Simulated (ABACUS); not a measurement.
Crystal: TiAu.

```
Au Ti
1.0
     2.98648    0.00000    0.00000
    -1.49324    2.58636    0.00000
     0.00000    0.00000    4.55402
Au Ti
1 1
Direct
  0.33333 0.66667 0.50000
  0.00000 0.00000 0.00000
```

Measurements of this composition are mostly on another form, of space group No. 51.

```yaml
Program: ABACUS 3.10.1
Task: single point
Functional: PBE
Potentials_or_basis: PseudoDojo NC SR 0.4.1 PBE standard
Cutoff: 1143 eV
Density_cutoff: 4572 eV
Basis: plane waves
k_mesh: 10 × 10 × 6
Occupations: fermi-dirac, width 0.05 eV
Spin: no spin polarisation
```

On this cell: pressure -1.3 GPa; largest force under 0.003 eV/Å; band gap on the k mesh none (metal or under the smearing width).

The same run follows on a disturbed copy (atoms moved at random, drawn with an rms of 0.05 Å):

```
Au Ti
1.0
     2.98648    0.00000    0.00000
    -1.49324    2.58636    0.00000
     0.00000    0.00000    4.55402
Au Ti
1 1
Direct
  0.32064 0.65722 0.50385
  0.01452 0.01342 0.99395
```

Task: What does the disturbed cell give?

Result: The energy (extrapolated to zero smearing) moves by +6.1 meV/atom; pressure -1.1 GPa; largest force 0.306 eV/Å; band gap on the k mesh none (metal or under the smearing width).

Forces on the atoms (eV/Å):
```
Au   0.093  0.131 -0.261
Ti  -0.093 -0.131  0.261
```

Stress tensor (GPa, compression positive):
```
-1.79 -0.67 -0.07
-0.67 -0.17 -0.12
-0.07 -0.12 -1.21
```

Of two timed runs behind this (PBE single point; inputs of 2 atoms), the shorter took 12 s of wall time and the longer 72 s, on 4 MPI ranks of Intel Xeon 6975P-C (Granite Rapids). Launch command: `OMP_NUM_THREADS=1 mpirun -np 4 abacus > log`. The hosts were shared with other jobs, which can slow a run.
